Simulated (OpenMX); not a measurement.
# TiNi (Pm-3m) in OpenMX: notebook, part 2 of 2

OpenMX 3.8.5.

## Step 5: Single point, PBE, collinear spin, ferromagnetic start (atom 2 moved by [0.05, 0.0, 0.0] A)

TiNi.dat reads:

```
System.CurrrentDirectory             ./
System.Name                          TiNi
DATA.PATH                            ./DFT_DATA13
level.of.stdout                      1
level.of.fileout                     1
Species.Number                       2
<Definition.of.Atomic.Species
  Ni  Ni6.0H-s2p2d1          Ni_PBE13H
  Ti  Ti7.0-s2p2d1           Ti_PBE13
Definition.of.Atomic.Species>

Atoms.Number                         2
Atoms.SpeciesAndCoordinates.Unit     FRAC
<Atoms.SpeciesAndCoordinates
    1  Ni    0.0000000000    0.0000000000    0.0000000000   9.500  8.500
    2  Ti    0.5167332307    0.5000000000    0.5000000000   6.500  5.500
Atoms.SpeciesAndCoordinates>

Atoms.UnitVectors.Unit               Ang
<Atoms.UnitVectors
     2.9880661300    0.0000000000    0.0000000000
     0.0000000000    2.9880661300    0.0000000000
     0.0000000000    0.0000000000    2.9880661300
Atoms.UnitVectors>

scf.XcType                           GGA-PBE
scf.SpinPolarization                 on
scf.ElectronicTemperature            580.226
scf.energycutoff                     700.0
scf.maxIter                          160
scf.EigenvalueSolver                 band
scf.Kgrid                            7 7 7
scf.Mixing.Type                      rmm-diisk
scf.Init.Mixing.Weight               0.01
scf.Min.Mixing.Weight                0.001
scf.Max.Mixing.Weight                0.2
scf.Mixing.History                   40
scf.Mixing.StartPulay                15
scf.criterion                        1.0e-8
MD.Type                              nomd
scf.fixed.grid                       0.000000000000 0.000000000000 0.000000000000
```

Potentials or basis: OpenMX 2013 PBE set, Ni6.0H-s2p2d1, Ti7.0-s2p2d1, grid cutoff 700 Ry.

Run with:

```console
$ openmx TiNi.dat -nt 1 > TiNi.std
```

TiNi.out:

```text
Required cutoff energy (Ryd) for 3D-grids = 700.0000
      Used cutoff energy (Ryd) for 3D-grids = 713.1882, 713.1882, 713.1882
  Num. of grids of a-, b-, and c-axes = 48, 48, 48

  Num.Grid1.    48
  Num.Grid2.    48
  Num.Grid3.    48

  Cell_Volume =    180.039219556011 (Bohr^3)
  GridVol     =      0.001627958800 (Bohr^3)
  Cell vectors (bohr) of the grid cell (gtv)
    gtv_a =  0.117638046280,  0.000000000000,  0.000000000000
    gtv_b =  0.000000000000,  0.117638046280,  0.000000000000
    gtv_c =  0.000000000000,  0.000000000000,  0.117638046280
    |gtv_a| =  0.117638046280
    |gtv_b| =  0.117638046280
    |gtv_c| =  0.117638046280

***********************************************************

***********************************************************
                  SCF history at MD= 1
***********************************************************

   SCF=   1  NormRD=  1.000000000000  Uele= -41.743701063234
   SCF=   2  NormRD=  7.315067432338  Uele= -41.705674741646
   SCF=   3  NormRD=  7.290606135970  Uele= -41.702433312635
   SCF=   4  NormRD=  4.292558950879  Uele= -41.244848393311
   SCF=   5  NormRD=  4.478177951354  Uele= -41.735760256455
   SCF=   6  NormRD=  3.416315737865  Uele= -41.617527061707
   SCF=   7  NormRD=  2.844579197186  Uele= -41.693017592691
   SCF=   8  NormRD=  2.519174198854  Uele= -41.788807635129
   SCF=   9  NormRD=  2.137757287841  Uele= -41.792136448442
   SCF=  10  NormRD=  1.947748094274  Uele= -41.864716850382
[... 15 lines left out ...]
   SCF=  26  NormRD=  0.000300912222  Uele= -41.911191971073
   SCF=  27  NormRD=  0.000119965978  Uele= -41.911216546772
   SCF=  28  NormRD=  0.000038649121  Uele= -41.911228100712
   SCF=  29  NormRD=  0.000010166233  Uele= -41.911232203481
   SCF=  30  NormRD=  0.000002761563  Uele= -41.911233473733
   SCF=  31  NormRD=  0.000001776365  Uele= -41.911233641535
   SCF=  32  NormRD=  0.000000757084  Uele= -41.911233821405
   SCF=  33  NormRD=  0.000000276762  Uele= -41.911233898299
   SCF=  34  NormRD=  0.000000094373  Uele= -41.911233926131
   SCF=  35  NormRD=  0.000000028725  Uele= -41.911233935141

***********************************************************
        Total energy (Hartree) at MD = 1
***********************************************************

  Uele.        -41.911233935141

  Ukin.        107.428457395944
  UH0.       -2695.754891826014
  UH1.           0.008102849253
  Una.        -105.437603449250
  Unl.         -11.922794992903
  Uxc0.        -13.696264312185
  Uxc1.        -13.696264336374
  Ucore.      2506.021738165085
  Uhub.          0.000000000000
  Ucs.           0.000000000000
  Uzs.           0.000000000000
  Uzo.           0.000000000000
  Uef.           0.000000000000
  UvdW           0.000000000000
  Utot.       -227.049520506444

  Note:

  Utot = Ukin+UH0+UH1+Una+Unl+Uxc0+Uxc1+Ucore+Uhub+Ucs+Uzs+Uzo+Uef+UvdW

  Uene:   band energy
  Ukin:   kinetic energy
  UH0:    electric part of screened Coulomb energy
  UH1:    difference electron-electron Coulomb energy
  Una:    neutral atom potential energy
  Unl:    non-local potential energy
  Uxc0:   exchange-correlation energy for alpha spin
  Uxc1:   exchange-correlation energy for beta spin
  Ucore:  core-core Coulomb energy
  Uhub:   LDA+U energy
  Ucs:    constraint energy for spin orientation
  Uzs:    Zeeman term for spin magnetic moment
  Uzo:    Zeeman term for orbital magnetic moment
  Uef:    electric energy by electric field
  UvdW:   semi-empirical vdW energy

  (see also PRB 72, 045121(2005) for the energy contributions)

  Chemical potential (Hartree)      -0.241961342620

***********************************************************
           Eigenvalues (Hartree) of SCF KS-eq.
***********************************************************

   Chemical Potential (Hatree) =  -0.24196134261960
   Number of States            =  29.99999999999996
   Eigenvalues
              Up-spin           Down-spin

   kloop=0
   k1=  -0.42857 k2=  -0.42857 k3=  -0.42857

    1   -4.04872368044849  -4.04872368034354
    2   -2.59608360465039  -2.59608360453562
    3   -2.59602521549979  -2.59602521538376
    4   -2.59585522654857  -2.59585522644009
    5   -2.34992349582201  -2.34992349652343
    6   -1.48180744788991  -1.48180744859702
[... 14 lines left out ...]
   21    0.07274977629001   0.07274977594714
   22    0.07335251010920   0.07335250975929
   [... 4 higher levels ...]

   kloop=1
   k1=  -0.42857 k2=  -0.42857 k3=  -0.28571

    1   -4.04929023108509  -4.04929023098013
    2   -2.59548777326916  -2.59548777315467
    3   -2.59532935602873  -2.59532935591951
    4   -2.59482793254798  -2.59482793243253
    5   -2.35020909321283  -2.35020909391409
    6   -1.48210909453086  -1.48210909523826
[... 14 lines left out ...]
   21    0.08120265461126   0.08120265448788
   22    0.13083333792284   0.13083333768375
   [... 4 higher levels ...]

   [... 169 further k-points ...]

   kloop=171
   k1=   0.00000 k2=  -0.00000 k3=   0.00000

    1   -4.04874731859184  -4.04874731848685
    2   -2.59168851051719  -2.59168851040138
    3   -2.59168849985968  -2.59168849974382
    4   -2.59162066304913  -2.59162066294211
    5   -2.35296312716664  -2.35296312786745
    6   -1.47344121925548  -1.47344121995914
[... 14 lines left out ...]
   21    0.13282236895997   0.13282236905805
   22    0.13424420576511   0.13424420585910
   [... 4 higher levels ...]

***********************************************************
                   Mulliken populations
***********************************************************

  Total spin moment (muB)  -0.000000019

                    Up spin      Down spin     Sum           Diff
      1   Ni      9.059179255  9.059179253  18.118358508   0.000000001
      2   Ti      5.940820736  5.940820756  11.881641492  -0.000000020

 Sum of MulP: up   =    15.00000 down          =    15.00000
              total=    30.00000 ideal(neutral)=    30.00000

  Decomposed Mulliken populations

    1   Ni          Up spin      Down spin     Sum           Diff
            multiple
  s           0    0.999042824  0.999042824   1.998085648   0.000000000
   sum over m      0.999042824  0.999042824   1.998085648   0.000000000
  s           1    0.512890461  0.512890460   1.025780922   0.000000001
   sum over m      0.512890461  0.512890460   1.025780922   0.000000001
   sum over m+mul  1.511933285  1.511933284   3.023866569   0.000000001
  px          0    0.998525164  0.998525164   1.997050328   0.000000000
  py          0    0.998522689  0.998522689   1.997045379   0.000000000
  pz          0    0.998522690  0.998522690   1.997045380   0.000000000
   sum over m      2.995570543  2.995570543   5.991141087   0.000000000
  px          1    0.047450162  0.047450162   0.094900325   0.000000000
  py          1    0.047452351  0.047452351   0.094904702   0.000000000
  pz          1    0.047452318  0.047452318   0.094904636   0.000000000
   sum over m      0.142354832  0.142354831   0.284709663   0.000000000
   sum over m+mul  3.137925375  3.137925375   6.275850750   0.000000000
  d3z^2-r^2   0    0.871301325  0.871301325   1.742602650  -0.000000000
  dx^2-y^2    0    0.871649774  0.871649775   1.743299549  -0.000000000
  dxy         0    0.888749421  0.888749421   1.777498842   0.000000000
  dxz         0    0.888749402  0.888749402   1.777498804   0.000000000
  dyz         0    0.888870672  0.888870671   1.777741343   0.000000000
   sum over m      4.409320594  4.409320594   8.818641188   0.000000000
   sum over m+mul  4.409320594  4.409320594   8.818641188   0.000000000

    2   Ti          Up spin      Down spin     Sum           Diff
            multiple
  s           0    0.990715559  0.990715559   1.981431118  -0.000000000
   sum over m      0.990715559  0.990715559   1.981431118  -0.000000000
  s           1    0.354945300  0.354945300   0.709890600  -0.000000000
   sum over m      0.354945300  0.354945300   0.709890600  -0.000000000
   sum over m+mul  1.345660859  1.345660859   2.691321718  -0.000000000
  px          0    0.988727916  0.988727916   1.977455831   0.000000000
  py          0    0.988724095  0.988724095   1.977448189   0.000000000
  pz          0    0.988724088  0.988724088   1.977448177   0.000000000
   sum over m      2.966176099  2.966176099   5.932352197   0.000000000
  px          1    0.061442587  0.061442587   0.122885173   0.000000000
  py          1    0.061001452  0.061001452   0.122002904   0.000000000
  pz          1    0.061001428  0.061001428   0.122002856   0.000000000
   sum over m      0.183445467  0.183445466   0.366890933   0.000000001
   sum over m+mul  3.149621566  3.149621565   6.299243131   0.000000001
  d3z^2-r^2   0    0.252547361  0.252547370   0.505094731  -0.000000009
  dx^2-y^2    0    0.253092891  0.253092900   0.506185792  -0.000000009
  dxy         0    0.313022704  0.313022705   0.626045410  -0.000000001
  dxz         0    0.313022677  0.313022678   0.626045356  -0.000000001
  dyz         0    0.313852677  0.313852678   0.627705356  -0.000000001
   sum over m      1.445538312  1.445538332   2.891076644  -0.000000020
   sum over m+mul  1.445538312  1.445538332   2.891076644  -0.000000020

***********************************************************
       xyz-coordinates (Ang) and forces (Hartree/Bohr)
***********************************************************

<coordinates.forces
  2
    1    Ni     0.00000   0.00000   0.00000   0.005022926885 -0.000000000301  0.000000004490
    2    Ti     1.54403   1.49403   1.49403  -0.005015656655  0.000000000302 -0.000000004487
coordinates.forces>

***********************************************************
       Fractional coordinates of the final structure
***********************************************************

     1     Ni     0.00000000000000   0.00000000000000   0.00000000000000
     2     Ti     0.51673323070000   0.50000000000000   0.50000000000000
```

Results:

```
Free energy            : -6178.3525 eV
Largest force          : 0.258 eV/Å
Band gap on the k mesh : none (metal or under the smearing width)
Net moment             : 0.00 μB per cell
Mulliken charges       : Ni -0.12; Ti +0.12 e
```

Forces on the atoms (eV/Å):
```
Ni   0.258  0.000  0.000
Ti  -0.258  0.000  0.000
```

Caveat: Mulliken charges move with the basis; the basis of atomic orbitals isn't converged, which shifts pressures, moduli and gaps.

## Step 6: Summary

| cell | gap on the mesh (eV) | moment (μB) | largest force (eV/Å) |
| --- | --- | --- | --- |
| as given | none | 0.00 | - |
| atom 1 moved by [0.05, 0.0, 0.0] A | none | 0.00 | 0.27 |
| atom 1 moved by [-0.05, 0.0, 0.0] A | none | 0.00 | 0.27 |
| atom 2 moved by [0.05, 0.0, 0.0] A | none | 0.00 | 0.26 |

Alike in all rows: task single point; level PBE; potentials or basis OpenMX 2013 PBE set, Ni6.0H-s2p2d1, Ti7.0-s2p2d1, grid cutoff 700 Ry; spin collinear, ferromagnetic start; k mesh 7 × 7 × 7; smearing fermi-dirac 0.05 eV.

Caveats: the basis of atomic orbitals isn't converged, which shifts pressures, moduli and gaps.

Absolute energies hang on the potentials; compare differences alone.
